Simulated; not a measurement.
Runs of the program on Te. Symmetry: P3_121, No. 152, trigonal system. Conventional cell: a = 4.454 Å, b = 4.454 Å, c = 5.924 Å, α = 90.00°, β = 90.00°, γ = 120.00°. Te (site symmetry 2) is surrounded by 2 Te at 2.86 Å.

```csv
level,cutoff (eV),pressure (GPa),largest force (eV/Å)
PBEsol,215,-0.9,0.10
LDA,216,-1.9,(b)
PBE,215,(a),0.14
r2SCAN,215,0.9,0.10
```

Alike in all rows: task band structure; potentials or basis all-electron LAPW, scalar-relativistic; no spin polarisation; cell as given; k mesh 7 × 7 × 5; smearing fermi-dirac 0.05 eV; basis error allowed 0.002 eV/atom.

**Question.** Estimate the missing entries.

**Answer.** (a) 1.5; (b) 0.05.

Run times: 4 timed runs behind this (inputs of 3 atoms) needed 26 to 30 s of wall time each, on 2 threads of Arm Neoverse V2. The hosts were shared with other jobs. The program was a development build.
